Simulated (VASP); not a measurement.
# TiSi (Cmmm) in VASP: notebook

The runs below take TiSi through single point, with PBE.

Program: VASP 6.6.1. These are calculated values, not measurements. Logs are shortened: lines on timing, memory, paths and dates and some standing lists are left out, and cuts for length are marked.

### 1 Starting point

It takes space group Cmmm (No. 65, orthorhombic). The conventional cell has a = 3.632 Å, b = 4.235 Å, c = 3.804 Å, α = 90.00°, β = 90.00°, γ = 90.00°. Ti (site symmetry mmm) has 8 Si at 2.63 to 2.85 Å and 4 Ti at 2.79 Å as nearest neighbours. Around Si (site symmetry mmm) lie 8 Ti at 2.63 to 2.85 Å and 4 Si at 2.79 Å.

The cell comes from a database or a generator and needn't be the stable form of this composition.

### 2 Single point, PBE

Contents of INCAR:

```
ADDGRID = F ; ALGO = Normal
EDIFF = 1E-6 ; ENCUT = 520
GGA = PE ; ISIF = 2
ISMEAR = -1 ; LASPH = T
LCHARG = F ; LREAL = Auto
LWAVE = F ; NELM = 100
PREC = Accurate ; SIGMA = 0.15
```

Contents of KPOINTS:

```
k-points
0
Gamma
  17 17 13
```

Contents of POSCAR:

```
TiSi
1.0
    1.8161780000     -2.1176240000      0.0000000000
    1.8161780000      2.1176240000      0.0000000000
    0.0000000000      0.0000000000      3.8039340000
Ti Si
1 1
Direct
    0.4834930000      0.4984350000      0.0139910000
   -0.0019200000      0.0131110000      0.5008130000
```

Potentials or basis: VASP PAW PBE potentials, release 64 (Ti_sv, Si).

Run with:

```console
> cat potpaw_PBE.64/Ti_sv/POTCAR potpaw_PBE.64/Si/POTCAR > POTCAR
> mpirun -np 1 vasp_std > vasp.out
```

OUTCAR:

```text
EDIFF = 1E-6
   ENCUT = 520
   GGA = PE
   ISIF = 2
   ISMEAR = -1
   LASPH = T
   LREAL = Auto
   NELM = 100
   PREC = Accurate

 Found   1879 irreducible k-points:

 Following reciprocal coordinates:
            Coordinates               Weight
  0.000000  0.000000  0.000000      1.000000
  0.058824 -0.000000  0.000000      2.000000
 -0.000000  0.058824  0.000000      2.000000
  0.117647 -0.000000  0.000000      2.000000
 -0.000000  0.117647  0.000000      2.000000
  0.176471 -0.000000  0.000000      2.000000
   k-points           NKPTS =   1879   k-points in BZ     NKDIM =   1879   number of bands    NBANDS=     12
   number of dos      NEDOS =    301   number of ions     NIONS =      2
   total plane-waves  NPLWV =  16128
   dimension x,y,z NGX =    24 NGY =   24 NGZ =   28
   dimension x,y,z NGXF=    48 NGYF=   48 NGZF=   56
   ions per type =               1   1
   NGX,Y,Z   is equivalent  to a cutoff of  14.30, 14.30, 12.24 a.u.
   NGXF,Y,Z  is equivalent  to a cutoff of  28.60, 28.60, 24.47 a.u.
 SYSTEM =  unknown system
   PREC   = accura    normal or accurate (medium, high low for compatibility)
   ISTART =      0    job   : 0-new  1-cont  2-samecut
   ICHARG =      2    charge: 1-file 2-atom 10-const
   ISPIN  =      1    spin polarized calculation?
   LNONCOLLINEAR =      F non collinear calculations
   LSORBIT =      F    spin-orbit coupling
   LASPH  =      T    aspherical Exc in radial PAW
   ENCUT  =  520.0 eV  38.22 Ry    6.18 a.u.   5.19  5.19  7.07*2*pi/ulx,y,z
   NELM   =    100;   NELMIN=  2; NELMDL= -5     # of ELM steps
   EDIFF  = 0.1E-05   stopping-criterion for ELM
   LREAL  =      T    real-space projection
   EDIFFG = 0.1E-04   stopping-criterion for IOM
   NSW    =      0    number of steps for IOM
[... 5 lines left out ...]
   TEBEG  =    0.0;   TEEND  =   0.0 temperature during run
   PSTRESS=    0.0 pullay stress
   NELECT =      16.0000    total number of electrons
   NUPDOWN=      -1.0000    fix difference up-down
   EMIN   =  10.00;   EMAX   =-10.00  energy-range for DOS
   EFERMI =   0.00;   METHOD = LEGACY
   ISMEAR =    -1;   SIGMA  =   0.15  broadening in eV -4-tet -1-fermi 0-gaus
   EFERMI_NEDOS =   21; number of points for ismear=-14 and -15
   IALGO  =     38    algorithm
   IMIX   =      4    mixing-type and parameters
     AMIX     =   0.40;   BMIX     =  1.00
     AMIX_MAG =   1.60;   BMIX_MAG =  1.00
  volume/ion in A,a.u.               =      14.63        98.73
  Fermi-wavevector in a.u.,A,eV,Ry     =   1.338725  2.529824 24.384157  1.792185
  Thomas-Fermi vector in A             =   2.467173
   LORBIT       =      0    0 simple, 1 ext, 2 COOP (PROOUT), +10 PAW based schemes
   GGA     = PE    functional components
[... 5 lines left out ...]
 non-spin polarized calculation
  energy-cutoff  :      520.00
  volume of cell :       29.26
 maximum number of plane-waves:       808
 NGX is ok and might be reduce to    24
   NGX = 11   NGY = 11   NGZ = 15

 number of electron      16.0000002 magnetization

 Free energy of the ion-electron system (eV)
  ---------------------------------------------------
  ext. energy  EPLUGINS =         0.00000000
  ---------------------------------------------------
  free energy    TOTEN  =       -14.34564595 eV

  energy without entropy =      -14.25174613  energy(sigma->0) =      -14.29869604

 E-fermi :  10.1195     XC(G=0): -11.7293

 val. band max:       10.1158340431   @ k =   0.2941  -0.4706  -0.3077
 cond. band min:      10.1198777417   @ k =   0.2941   0.4118  -0.0769
 fundamental gap:      0.0040436986
 Fermi energy:        10.1194961957

 k-point     1 :       0.0000    0.0000    0.0000
  band No.  band energies     occupation
      1     -46.5806      2.00000
      2     -22.9857      2.00000
      3     -22.5787      2.00000
      4     -22.4717      2.00000
      5      -1.6013      2.00000
      6       7.6919      2.00000
      7       8.4803      1.99996
      8       8.9881      1.99894
      9      11.7766      0.00003
     10      12.4575      0.00000
     11      13.0270      0.00000
     12      15.2938      0.00000

 k-point     2 :       0.0588   -0.0000    0.0000
  band No.  band energies     occupation
      1     -46.5783      2.00000
      2     -22.9833      2.00000
      3     -22.5878      2.00000
      4     -22.4806      2.00000
      5      -1.5317      2.00000
      6       7.7449      2.00000
      7       8.4338      1.99997
      8       8.9894      1.99893
      9      11.8416      0.00002
     10      12.4692      0.00000
     11      12.9401      0.00000
     12      14.8863      0.00000

 k-point     3 :      -0.0000    0.0588    0.0000
  band No.  band energies     occupation
      1     -46.5783      2.00000
      2     -22.9833      2.00000
      3     -22.5878      2.00000
      4     -22.4806      2.00000
      5      -1.5317      2.00000
      6       7.7449      2.00000
      7       8.4338      1.99997
      8       8.9894      1.99893
      9      11.8416      0.00002
     10      12.4692      0.00000
     11      12.9401      0.00000
     12      14.8863      0.00000

 k-point     4 :       0.1176   -0.0000    0.0000
  band No.  band energies     occupation
      1     -46.5716      2.00000
      2     -22.9764      2.00000
      3     -22.6238      2.00000
      4     -22.4959      2.00000
      5      -1.3242      2.00000
      6       7.8818      2.00000
      7       8.3141      1.99999
      8       8.9572      1.99914
      9      12.0099      0.00001
     10      12.5197      0.00000
     11      12.7236      0.00000
     12      13.8723      0.00000

 k-point     5 :      -0.0000    0.1176    0.0000
  band No.  band energies     occupation
      1     -46.5716      2.00000
      2     -22.9764      2.00000
      3     -22.6238      2.00000
      4     -22.4959      2.00000
      5      -1.3242      2.00000
      6       7.8818      2.00000
      7       8.3141      1.99999
      8       8.9572      1.99914
      9      12.0099      0.00001
     10      12.5197      0.00000
     11      12.7236      0.00000
     12      13.8723      0.00000

 k-point     6 :       0.1765   -0.0000    0.0000
  band No.  band energies     occupation
      1     -46.5614      2.00000
      2     -22.9660      2.00000
      3     -22.6941      2.00000
      4     -22.5027      2.00000
      5      -0.9824      2.00000
      6       7.9682      2.00000
      7       8.2175      1.99999
      8       8.7921      1.99971
      9      12.1881      0.00000
     10      12.4718      0.00000
     11      12.6503      0.00000
     12      12.9975      0.00000

 [... further k-points ...]
[... 5 lines left out ...]
  --------------------------------------------------------------------------------------
  -------------------------------------------------------------------------------------
  Total        0.1269849      0.0019781      0.1461348      0.0100010     -0.0002302     -0.0785743
  in kB        6.9533254      0.1083155      8.0019168      0.5476240     -0.0126036     -4.3025026
  external PRESSURE =       5.0211859 kB  Pullay stress =       0.0000000 kB

 VOLUME and BASIS-vectors are now :
 -----------------------------------------------------------------------------
  energy-cutoff  :      520.00
  volume of cell :       29.26
      direct lattice vectors                 reciprocal lattice vectors
     1.816178000 -2.117624000  0.000000000     0.275303412 -0.236113682  0.000000000
     1.816178000  2.117624000  0.000000000     0.275303412  0.236113682  0.000000000
     0.000000000  0.000000000  3.803934000     0.000000000  0.000000000  0.262885739

 POSITION                                       TOTAL-FORCE (eV/Angst)
 -----------------------------------------------------------------------------------
      1.78336      0.03164      0.05322         0.332719      0.001994     -0.411743
      1.83650     -2.08579      1.90506        -0.332719     -0.001994      0.411743
 -----------------------------------------------------------------------------------
    total drift:                                0.001989      0.004026      0.003001

  FREE ENERGIE OF THE ION-ELECTRON SYSTEM (eV)
  ---------------------------------------------------
  free  energy   TOTEN  =       -14.3456459537 eV

  energy  without entropy=      -14.2517461317  energy(sigma->0) =      -14.29869604
```

OSZICAR:

```text
N       E                     dE             d eps       ncg     rms          rms(c)
DAV:   1     0.111424951978E+03    0.11142E+03   -0.86007E+03 45100   0.149E+03
DAV:   2    -0.503844351892E+01   -0.11646E+03   -0.11264E+03 45732   0.358E+02
DAV:   3    -0.154070777820E+02   -0.10369E+02   -0.10070E+02 84024   0.915E+01
DAV:   4    -0.159022916269E+02   -0.49521E+00   -0.49284E+00 55416   0.172E+01
DAV:   5    -0.159219710312E+02   -0.19679E-01   -0.19673E-01 67436   0.321E+00    0.113E+01
DAV:   6    -0.145353050210E+02    0.13867E+01   -0.10121E+01 56764   0.379E+01    0.394E+00
DAV:   7    -0.143580477467E+02    0.17726E+00   -0.12047E+00 53984   0.128E+01    0.275E+00
DAV:   8    -0.143476364046E+02    0.10411E-01   -0.16653E-01 50448   0.465E+00    0.683E-01
DAV:   9    -0.143449698649E+02    0.26665E-02   -0.20480E-02 52520   0.193E+00    0.309E-01
DAV:  10    -0.143456595231E+02   -0.68966E-03   -0.19110E-03 60652   0.488E-01    0.631E-02
DAV:  11    -0.143456469545E+02    0.12569E-04   -0.23215E-04 53004   0.135E-01    0.575E-02
DAV:  12    -0.143456468318E+02    0.12271E-06   -0.24996E-05 55628   0.551E-02    0.153E-02
DAV:  13    -0.143456459537E+02    0.87809E-06   -0.15917E-06 42416   0.164E-02
   1 F= -.14345646E+02 E0= -.14298696E+02  d E =-.938998E-01
```

stdout:

```text
POSCAR found type information on POSCAR TiSi
 POSCAR found :  2 types and       2 ions
 scaLAPACK will be used
 -----------------------------------------------------------------------------
|                                                                             |
|                                                                             |
|     You have a (more or less) 'small supercell' and for smaller cells       |
|     it is recommended to use the reciprocal-space projection scheme!        |
|     The real-space optimization is not efficient for small cells and it     |
|     is also less accurate ...                                               |
|     Therefore, set LREAL=.FALSE. in the INCAR file.                         |
|                                                                             |
 -----------------------------------------------------------------------------

 LDA part: xc-table for (Slater+PW92), standard interpolation
 POSCAR, INCAR and KPOINTS ok, starting setup
 FFT: planning ... GRIDC
 FFT: planning ... GRID_SOFT
 FFT: planning ... GRID
 WAVECAR not read
 entering main loop
```

Wall time 5 min (1 thread of Intel Xeon 6975P-C (Granite Rapids), shared host); peak memory 0.49 GiB.

The run converged, but some of its settings lie outside the range that counts as converged, so its numbers aren't taken as properties of the crystal.

Results:

```yaml
Free_energy: -14.3456 eV
Pressure: 0.5 GPa
Largest_force: 0.529 eV/Å
Band_gap_on_the_k_mesh: none (metal or under the smearing width)
```

### 3 Single point, PBE

Contents of INCAR:

```
ADDGRID = F ; ALGO = Normal
EDIFF = 1E-4 ; ENCUT = 520
GGA = PE ; ISIF = 2
ISMEAR = -1 ; LASPH = T
LCHARG = F ; LREAL = F
LWAVE = F ; NELM = 100
PREC = Accurate ; SIGMA = 0.15
```

KPOINTS is that of step 2.

Contents of POSCAR:

```
TiSi
1.0
    1.8161780000     -2.1176240000      0.0000000000
    1.8161780000      2.1176240000      0.0000000000
    0.0000000000      0.0000000000      3.8039340000
Ti Si
1 1
Direct
    0.5000000000      0.5000000000      0.0000000000
    0.0000000000      0.0000000000      0.5000000000
```

Potentials or basis: VASP PAW PBE potentials, release 64 (Ti_sv, Si).

Run with:

```console
> cat potpaw_PBE.64/Ti_sv/POTCAR potpaw_PBE.64/Si/POTCAR > POTCAR
> mpirun -np 1 vasp_std > vasp.out
```

OUTCAR:

```text
EDIFF = 1E-4
   ENCUT = 520
   GGA = PE
   ISIF = 2
   ISMEAR = -1
   LASPH = T
   LREAL = F
   NELM = 100
   PREC = Accurate

 Found    567 irreducible k-points:

 Following reciprocal coordinates:
            Coordinates               Weight
  0.000000  0.000000  0.000000      1.000000
  0.058824 -0.000000  0.000000      4.000000
  0.117647 -0.000000  0.000000      4.000000
  0.176471 -0.000000  0.000000      4.000000
  0.235294 -0.000000  0.000000      4.000000
[... 157 lines left out ...]
      6       7.0653      2.00000
      7       7.6543      2.00000
      8       8.8735      1.99951
      9      11.9816      0.00001
     10      12.3622      0.00000
     11      12.6725      0.00000
     12      13.5461      0.00000

 [... further k-points ...]
[... 5 lines left out ...]
  --------------------------------------------------------------------------------------
  -------------------------------------------------------------------------------------
  Total        0.0237333     -0.0587896      0.0172342      0.0000000      0.0000000      0.0000000
  in kB        1.2995685     -3.2191462      0.9436972      0.0000000      0.0000000      0.0000000
  external PRESSURE =      -0.3252935 kB  Pullay stress =       0.0000000 kB

 VOLUME and BASIS-vectors are now :
 -----------------------------------------------------------------------------
  energy-cutoff  :      520.00
  volume of cell :       29.26
      direct lattice vectors                 reciprocal lattice vectors
     1.816178000 -2.117624000  0.000000000     0.275303412 -0.236113682  0.000000000
     1.816178000  2.117624000  0.000000000     0.275303412  0.236113682  0.000000000
     0.000000000  0.000000000  3.803934000     0.000000000  0.000000000  0.262885739

 POSITION                                       TOTAL-FORCE (eV/Angst)
 -----------------------------------------------------------------------------------
      1.81618      0.00000      0.00000        -0.000000      0.000000      0.000000
      0.00000      0.00000      1.90197         0.000000     -0.000000      0.000000
 -----------------------------------------------------------------------------------
    total drift:                               -0.000000     -0.000000     -0.000000

  FREE ENERGIE OF THE ION-ELECTRON SYSTEM (eV)
  ---------------------------------------------------
  free  energy   TOTEN  =       -14.3637893358 eV

  energy  without entropy=      -14.2692958712  energy(sigma->0) =      -14.31654260
```

OSZICAR:

```text
N       E                     dE             d eps       ncg     rms          rms(c)
DAV:   1     0.110989349502E+03    0.11099E+03   -0.85701E+03 13608   0.149E+03
DAV:   2    -0.521329376044E+01   -0.11620E+03   -0.11243E+03 13808   0.357E+02
DAV:   3    -0.154357944291E+02   -0.10223E+02   -0.99233E+01 25216   0.907E+01
DAV:   4    -0.159213033760E+02   -0.48551E+00   -0.48322E+00 16784   0.169E+01
DAV:   5    -0.159398257293E+02   -0.18522E-01   -0.18517E-01 20208   0.308E+00    0.113E+01
DAV:   6    -0.145538402481E+02    0.13860E+01   -0.10110E+01 17132   0.379E+01    0.394E+00
DAV:   7    -0.143762220928E+02    0.17762E+00   -0.12019E+00 16212   0.128E+01    0.274E+00
DAV:   8    -0.143659366100E+02    0.10285E-01   -0.16712E-01 15260   0.464E+00    0.699E-01
DAV:   9    -0.143631193907E+02    0.28172E-02   -0.21056E-02 15904   0.195E+00    0.310E-01
DAV:  10    -0.143638038687E+02   -0.68448E-03   -0.19067E-03 18112   0.485E-01    0.637E-02
DAV:  11    -0.143637893358E+02    0.14533E-04   -0.23313E-04 13404   0.135E-01
   1 F= -.14363789E+02 E0= -.14316543E+02  d E =-.944935E-01
```

stdout:

```text
POSCAR found type information on POSCAR TiSi
 POSCAR found :  2 types and       2 ions
 scaLAPACK will be used
 LDA part: xc-table for (Slater+PW92), standard interpolation
 POSCAR, INCAR and KPOINTS ok, starting setup
 FFT: planning ... GRIDC
 FFT: planning ... GRID_SOFT
 FFT: planning ... GRID
 WAVECAR not read
 entering main loop
```

Wall time 46 s (1 thread of Intel Xeon 6975P-C (Granite Rapids), shared host); peak memory 0.33 GiB.

These settings aren't checked as converged: the numbers below hold their error.

What came out:

```yaml
Free_energy: -14.3638 eV
Pressure: 0.0 GPa
Band_gap_on_the_k_mesh: none (metal or under the smearing width)
```

### 4 Single point, PBE

INCAR is that of step 3.

KPOINTS is that of step 3.

Contents of POSCAR:

```
TiSi
1.0
    1.8161780000     -2.1176240000      0.0000000000
    1.8161780000      2.1176240000      0.0000000000
    0.0000000000      0.0000000000      3.8039340000
Ti Si
1 1
Direct
    0.4834930000      0.4984350000      0.0139910000
   -0.0019200000      0.0131110000      0.5008130000
```

Run with:

```console
> cat potpaw_PBE.64/Ti_sv/POTCAR potpaw_PBE.64/Si/POTCAR > POTCAR
> mpirun -np 1 vasp_std > vasp.out
```

Wall time 2.3 min (1 thread of Intel Xeon 6975P-C (Granite Rapids), shared host); peak memory 0.78 GiB.

The run converged, but some of its settings lie outside the range that counts as converged, so its numbers aren't taken as properties of the crystal.

Results:

* Free energy: -14.3447 eV
* Pressure: 0.3 GPa
* Largest force: 0.531 eV/Å
* Band gap on the k mesh: none (metal or under the smearing width)

### 5 The reference run

An earlier run on the cell as given: functional PBEsol; potentials or basis VASP PAW PBE potentials, release 64 (Ti_sv, Si); cutoff 520 eV; k mesh 10 × 10 × 7; occupations fermi-dirac, width 0.05 eV; no spin polarisation.

* Pressure: -4.3 GPa
* Band gap on the k mesh: none (metal or under the smearing width)
